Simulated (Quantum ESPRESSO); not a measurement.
# VRu (Pm-3m) in Quantum ESPRESSO: reference runs

Reference runs on VRu: the cell as given and a disturbed copy.

All numbers are computed with Quantum ESPRESSO 7.5; they aren't measurements. Logs are shortened: lines on timing, memory, paths and dates and some standing lists are left out, and cuts for length are marked.

## Step 1: The crystal as given

The structure is cubic, space group Pm-3m (No. 221). Conventional cell: a = 2.990 Å, b = 2.990 Å, c = 2.990 Å, α = 90.00°, β = 90.00°, γ = 90.00°. Ru (site symmetry m-3m) has 8 V at 2.59 Å as nearest neighbours. V (site symmetry m-3m) is surrounded by 8 Ru at 2.59 Å.

## Step 2: Single point, PBE, collinear spin, ferromagnetic start

pw.in

```
&CONTROL
  calculation = 'scf'
  prefix = 'pwscf'
  outdir = './tmp'
  pseudo_dir = './pseudo'
  tprnfor = .true.
  tstress = .true.
  disk_io = 'low'
/
&SYSTEM
  ibrav = 0
  nat = 2
  ntyp = 2
  ecutwfc = 60
  ecutrho = 440
  nbnd = 25
  occupations = 'smearing'
  smearing = 'fd'
  degauss = 0.00367493
  nspin = 2
  starting_magnetization(1) = 0.0625
  starting_magnetization(2) = 0.1538
/
&ELECTRONS
  conv_thr = 4d-10
  electron_maxstep = 120
  mixing_beta = 0.3
/
ATOMIC_SPECIES
Ru   101.0700 Ru_ONCV_PBE-1.0.oncvpsp.upf
V     50.9415 v_pbe_v1.4.uspp.F.UPF
CELL_PARAMETERS angstrom
   2.9900000000    0.0000000000    0.0000000000
   0.0000000000    2.9900000000    0.0000000000
   0.0000000000    0.0000000000    2.9900000000
ATOMIC_POSITIONS crystal
Ru     0.0000000000    0.0000000000    0.0000000000
V      0.5000000000    0.5000000000    0.5000000000
K_POINTS automatic
9 9 9 0 0 0
```

pp_density.in

```
&INPUTPP
  prefix = 'pwscf'
  outdir = './tmp'
  filplot = 'density.dat'
  plot_num = 0
/
&PLOT
  nfile = 1
  filepp(1) = 'density.dat'
  iflag = 3
  output_format = 6
  fileout = 'density.cube'
/
```

pp_potential.in

```
&INPUTPP
  prefix = 'pwscf'
  outdir = './tmp'
  filplot = 'potential.dat'
  plot_num = 11
/
&PLOT
  nfile = 1
  filepp(1) = 'potential.dat'
  iflag = 3
  output_format = 6
  fileout = 'potential.cube'
/
```

pp_spin.in

```
&INPUTPP
  prefix = 'pwscf'
  outdir = './tmp'
  filplot = 'spin.dat'
  plot_num = 6
/
&PLOT
  nfile = 1
  filepp(1) = 'spin.dat'
  iflag = 3
  output_format = 6
  fileout = 'spin.cube'
/
```

Potentials or basis: SSSP 1.3 efficiency PBE.

Run with:

```
$ OMP_NUM_THREADS=1 pw.x -in pw.in > pw.out
$ OMP_NUM_THREADS=1 pp.x -in pp_density.in > pp_density.out
$ OMP_NUM_THREADS=1 pp.x -in pp_potential.in > pp_potential.out
$ OMP_NUM_THREADS=1 pp.x -in pp_spin.in > pp_spin.out
```

pw.out:

```text
This program is part of the open-source Quantum ESPRESSO suite
     for quantum simulation of materials; please cite
[... 9 lines left out ...]
     --------------------
     sticks:   dense  smooth     PW     G-vecs:    dense   smooth      PW
     Sum        1109     609    185                28113    11363    1935

     Using Slab Decomposition

     bravais-lattice index     =            0
     lattice parameter (alat)  =       5.6503  a.u.
     unit-cell volume          =     180.3890 (a.u.)^3
     number of atoms/cell      =            2
     number of atomic types    =            2
     number of electrons       =        29.00
     number of Kohn-Sham states=           25
     kinetic-energy cutoff     =      60.0000  Ry
     charge density cutoff     =     440.0000  Ry
     scf convergence threshold =      4.0E-10
     mixing beta               =       0.3000
     number of iterations used =            8  plain     mixing
     Exchange-correlation=  SLA  PW   PBX  PBC
                           (   1   4   3   4   0   0   0)

     celldm(1)=   5.650281  celldm(2)=   0.000000  celldm(3)=   0.000000
     celldm(4)=   0.000000  celldm(5)=   0.000000  celldm(6)=   0.000000

     crystal axes: (cart. coord. in units of alat)
               a(1) = (   1.000000   0.000000   0.000000 )
               a(2) = (   0.000000   1.000000   0.000000 )
               a(3) = (   0.000000   0.000000   1.000000 )

     reciprocal axes: (cart. coord. in units 2 pi/alat)
               b(1) = (  1.000000  0.000000  0.000000 )
               b(2) = (  0.000000  1.000000  0.000000 )
               b(3) = (  0.000000  0.000000  1.000000 )

     PseudoPot. # 1 for Ru read from file:
     Ru_ONCV_PBE-1.0.oncvpsp.upf
     Pseudo is Norm-conserving, Zval = 16.0
     Generated using ONCVPSP code by D. R. Hamann
     Using radial grid of 1458 points,  6 beta functions with:
                l(1) =   0
                l(2) =   0
                l(3) =   1
                l(4) =   1
                l(5) =   2
                l(6) =   2

     PseudoPot. # 2 for V  read from file:
     v_pbe_v1.4.uspp.F.UPF
     Pseudo is Ultrasoft + core correction, Zval = 13.0
     Generated by new atomic code, or converted to UPF format
     Using radial grid of  853 points,  6 beta functions with:
                l(1) =   0
                l(2) =   0
                l(3) =   1
                l(4) =   1
                l(5) =   2
                l(6) =   2
     Q(r) pseudized with  8 coefficients,  rinner =    1.100   1.100   1.100
                                                       1.100   1.100

     atomic species   valence    mass     pseudopotential
     Ru               16.00   101.07000     Ru( 1.00)
     V                13.00    50.94150     V ( 1.00)

     Starting magnetic structure
     atomic species   magnetization
     Ru              0.062
     V               0.154

     48 Sym. Ops., with inversion, found

   Cartesian axes

     site n.     atom                  positions (alat units)
         1        Ru     tau(   1) = (   0.0000000   0.0000000   0.0000000  )
         2        V      tau(   2) = (   0.5000000   0.5000000   0.5000000  )

     number of k points=    35  Fermi-Dirac smearing, width (Ry)=  0.0037
                       cart. coord. in units 2pi/alat
        k(    1) = (   0.0000000   0.0000000   0.0000000), wk =   0.0013717
        k(    2) = (   0.0000000   0.0000000   0.1111111), wk =   0.0082305
        k(    3) = (   0.0000000   0.0000000   0.2222222), wk =   0.0082305
        k(    4) = (   0.0000000   0.0000000   0.3333333), wk =   0.0082305
        k(    5) = (   0.0000000   0.0000000   0.4444444), wk =   0.0082305
        k(    6) = (   0.0000000   0.1111111   0.1111111), wk =   0.0164609
[... 27 lines left out ...]
        k(   34) = (   0.3333333   0.4444444   0.4444444), wk =   0.0329218
        k(   35) = (   0.4444444   0.4444444   0.4444444), wk =   0.0109739

     Dense  grid:    28113 G-vectors     FFT dimensions: (  40,  40,  40)

     Smooth grid:    11363 G-vectors     FFT dimensions: (  27,  27,  27)

     Check: negative core charge=   -0.000006
     Generating pointlists ...
     new r_m :   0.3572 (alat units)  2.0185 (a.u.) for type    1
     new r_m :   0.3572 (alat units)  2.0185 (a.u.) for type    2

     Initial potential from superposition of free atoms

     starting charge      28.9982, renormalised to      29.0000

     negative rho (up, down):  3.547E-04 2.588E-04
     Starting wfcs are   20 randomized atomic wfcs +    5 random wfcs

     Self-consistent Calculation

     iteration #  1     ecut=    60.00 Ry     beta= 0.30
     Davidson diagonalization with overlap
     ethr =  1.00E-02,  avg # of iterations =  3.4

     negative rho (up, down):  3.689E-04 3.619E-04

     total energy              =    -333.48884834 Ry
     estimated scf accuracy    <       0.47421337 Ry

     total magnetization       =     0.96 Bohr mag/cell
     absolute magnetization    =     0.97 Bohr mag/cell

     iteration #  2     ecut=    60.00 Ry     beta= 0.30
     Davidson diagonalization with overlap
     ethr =  1.64E-03,  avg # of iterations =  1.8

     negative rho (up, down):  3.263E-04 3.537E-04

     total energy              =    -333.42684479 Ry
     estimated scf accuracy    <       2.40234313 Ry

     total magnetization       =     1.20 Bohr mag/cell
     absolute magnetization    =     1.21 Bohr mag/cell

     iteration #  3     ecut=    60.00 Ry     beta= 0.30
     Davidson diagonalization with overlap
     ethr =  1.64E-03,  avg # of iterations =  1.1

     negative rho (up, down):  2.699E-04 8.518E-04
[... 148 lines left out ...]
     total magnetization       =     0.56 Bohr mag/cell
     absolute magnetization    =     0.64 Bohr mag/cell

     iteration # 16     ecut=    60.00 Ry     beta= 0.30
     Davidson diagonalization with overlap
     ethr =  2.14E-11,  avg # of iterations =  2.1

     negative rho (up, down):  2.919E-04 6.653E-04

     total energy              =    -333.65348981 Ry
     estimated scf accuracy    <          4.6E-10 Ry

     total magnetization       =     0.55 Bohr mag/cell
     absolute magnetization    =     0.64 Bohr mag/cell

     iteration # 17     ecut=    60.00 Ry     beta= 0.30
     Davidson diagonalization with overlap
     ethr =  1.59E-12,  avg # of iterations =  2.0

     negative rho (up, down):  2.919E-04 6.654E-04

     Magnetic moment per site  (integrated on atomic sphere of radius R)
     atom   1 (R=0.357)  charge= 13.7893  magn= -0.0349
     atom   2 (R=0.357)  charge= 11.2565  magn=  0.5271

     End of self-consistent calculation

 ------ SPIN UP ------------

          k = 0.0000 0.0000 0.0000 (  1365 PWs)   bands (ev):

   -52.0144 -43.8616 -21.9413 -21.9413 -21.9413 -17.5931 -17.5931 -17.5931
    13.1729  15.4689  15.4689  19.0688  19.0688  19.0688  21.7602  21.7602
    23.3153  23.3153  23.3153  30.5469  30.5469  30.5469  38.8848  38.8848
    39.6886

          k = 0.0000 0.0000 0.1111 (  1382 PWs)   bands (ev):

   -52.0123 -43.8604 -21.9613 -21.9368 -21.9368 -17.6171 -17.5956 -17.5956
    13.4377  15.5991  15.6645  19.0397  19.0397  19.1658  21.5350  21.8433
    22.9033  22.9033  23.1755  29.5712  31.2558  31.2558  38.3242  39.0870
    40.0264

          k = 0.0000 0.0000 0.2222 (  1406 PWs)   bands (ev):

   -52.0071 -43.8575 -22.0117 -21.9251 -21.9251 -17.6775 -17.6021 -17.6021
    14.1733  15.9760  16.1847  18.9818  18.9818  19.4450  20.9211  22.0377
    22.0377  22.0691  22.7887  27.5314  32.9956  32.9956  37.5941  38.8468
    40.4648

          k = 0.0000 0.0000 0.3333 (  1426 PWs)   bands (ev):

   -52.0012 -43.8542 -22.0686 -21.9118 -21.9118 -17.7456 -17.6095 -17.6095
    15.1801  16.5434  16.8221  18.9541  18.9541  19.8629  20.0904  21.2107
    21.2107  22.2504  22.3851  25.4331  35.2200  35.2200  37.0800  38.3093
    40.6386

          k = 0.0000 0.0000 0.4444 (  1414 PWs)   bands (ev):
[... 195 lines left out ...]
          k = 0.3333 0.3333 0.4444 (  1419 PWs)   bands (ev):

   -51.9744 -43.8270 -22.0980 -22.0527 -22.0355 -17.7418 -17.7269 -17.7007
    16.5250  17.1247  17.1711  18.2501  18.2810  19.2286  21.5829  21.6945
    22.2445  22.5356  26.5688  28.0301  31.5240  31.8892  33.1799  33.3253
    35.9151

          k = 0.3333 0.4444 0.4444 (  1419 PWs)   bands (ev):

   -51.9710 -43.8234 -22.0900 -22.0885 -22.0321 -17.7474 -17.7472 -17.7197
    16.5429  17.0747  17.0874  17.9758  19.2041  19.2158  21.5868  21.6055
    22.4086  22.5829  27.7018  28.5717  30.5120  31.6813  32.6960  34.0854
    34.2002

          k = 0.4444 0.4444 0.4444 (  1418 PWs)   bands (ev):

   -51.9677 -43.8199 -22.0780 -22.0740 -22.0740 -17.7597 -17.7597 -17.7536
    16.8547  17.0054  17.0054  18.8465  18.8465  18.8719  21.5753  21.5753
    22.5905  22.5905  29.1001  30.3605  30.3605  31.4225  32.3152  32.5925
    32.5925

 ------ SPIN DOWN ----------

          k = 0.0000 0.0000 0.0000 (  1365 PWs)   bands (ev):

   -52.0316 -43.2918 -21.9653 -21.9653 -21.9653 -17.0330 -17.0330 -17.0330
    13.2847  15.5661  15.5661  19.1997  19.1997  19.1997  22.0730  22.0730
    23.7048  23.7048  23.7048  30.6914  30.6914  30.6914  39.0726  39.0726
    39.7603

          k = 0.0000 0.0000 0.1111 (  1382 PWs)   bands (ev):

   -52.0295 -43.2906 -21.9857 -21.9611 -21.9611 -17.0572 -17.0352 -17.0352
    13.5495  15.6937  15.7627  19.1595  19.1595  19.2913  21.8465  22.1559
    23.2939  23.2939  23.5695  29.7227  31.4096  31.4096  38.5053  39.2637
    40.1680

          k = 0.0000 0.0000 0.2222 (  1406 PWs)   bands (ev):

   -52.0244 -43.2875 -22.0369 -21.9504 -21.9504 -17.1180 -17.0407 -17.0407
    14.2829  16.0605  16.2897  19.0690  19.0690  19.5511  21.2332  22.3761
    22.4460  22.4460  23.1998  27.6974  33.1632  33.1632  37.7916  39.0003
    40.5290

          k = 0.0000 0.0000 0.3333 (  1426 PWs)   bands (ev):

   -52.0185 -43.2840 -22.0946 -21.9381 -21.9381 -17.1865 -17.0470 -17.0470
    15.2758  16.6028  16.9539  18.9893  18.9893  19.9238  20.4178  21.6606
    21.6606  22.6586  22.7041  25.6318  35.3964  35.3964  37.2938  38.4326
    40.6916

          k = 0.0000 0.0000 0.4444 (  1414 PWs)   bands (ev):
[... 195 lines left out ...]
          k = 0.3333 0.3333 0.4444 (  1419 PWs)   bands (ev):

   -51.9917 -43.2563 -22.1227 -22.0774 -22.0624 -17.1842 -17.1664 -17.1422
    16.5884  17.1655  17.2688  18.4544  18.4551  19.5455  21.8083  21.8135
    22.6611  22.9896  26.8307  28.2483  31.6971  32.0543  33.3614  33.4830
    36.0799

          k = 0.3333 0.4444 0.4444 (  1419 PWs)   bands (ev):

   -51.9884 -43.2526 -22.1152 -22.1139 -22.0590 -17.1889 -17.1888 -17.1596
    16.5905  17.1288  17.1408  18.2101  19.5139  19.5271  21.6374  21.7604
    22.8477  23.0563  27.9392  28.7815  30.6976  31.8988  32.8381  34.2210
    34.3740

          k = 0.4444 0.4444 0.4444 (  1418 PWs)   bands (ev):

   -51.9851 -43.2490 -22.1044 -22.1009 -22.1009 -17.1999 -17.1999 -17.1943
    16.8882  17.0270  17.0270  19.1910  19.1910  19.2248  21.6145  21.6145
    23.0655  23.0655  29.3201  30.5647  30.5647  31.6324  32.4596  32.7368
    32.7368

     the Fermi energy is    21.2349 ev

!    total energy              =    -333.65348982 Ry
     estimated scf accuracy    <          8.0E-11 Ry
     smearing contrib. (-TS)   =      -0.00185945 Ry
     internal energy E=F+TS    =    -333.65163037 Ry

     The total energy is F=E-TS. E is the sum of the following terms:
     one-electron contribution =     -77.97017100 Ry
     hartree contribution      =      56.27105783 Ry
     xc contribution           =     -39.49584440 Ry
     ewald contribution        =    -272.45667280 Ry

     total magnetization       =     0.55 Bohr mag/cell
     absolute magnetization    =     0.64 Bohr mag/cell

     convergence has been achieved in  17 iterations

     negative rho (up, down):  2.919E-04 6.654E-04

     Forces acting on atoms (cartesian axes, Ry/au):

     atom    1 type  1   force =     0.00000000    0.00000000    0.00000000
     atom    2 type  2   force =     0.00000000    0.00000000    0.00000000

     Total force =     0.000000     Total SCF correction =     0.000000

     Computing stress (Cartesian axis) and pressure

     negative rho (up, down):  2.919E-04 6.654E-04
          total   stress  (Ry/bohr**3)                   (kbar)     P=       42.38
   0.00028809   0.00000000   0.00000000           42.38        0.00        0.00
   0.00000000   0.00028809   0.00000000            0.00       42.38        0.00
   0.00000000   0.00000000   0.00028809            0.00        0.00       42.38

=------------------------------------------------------------------------------=
   JOB DONE.
=------------------------------------------------------------------------------=
```

Run time: 49 s. Hardware: 1 thread of Arm Neoverse V2, shared host; peak memory 0.17 GiB.

Results:

- Free energy: -4539.5870 eV
- Pressure: 4.2 GPa
- Band gap on the k mesh: none (metal or under the smearing width)
- Net moment: 0.55 μB per cell
- Absolute moment: 0.64 μB per cell
- Site moments: Ru -0.03; V +0.53 μB
- Valence electrons inside the program's atomic spheres: Ru 13.79; V 11.26

(Continued in part 2 of 2.)
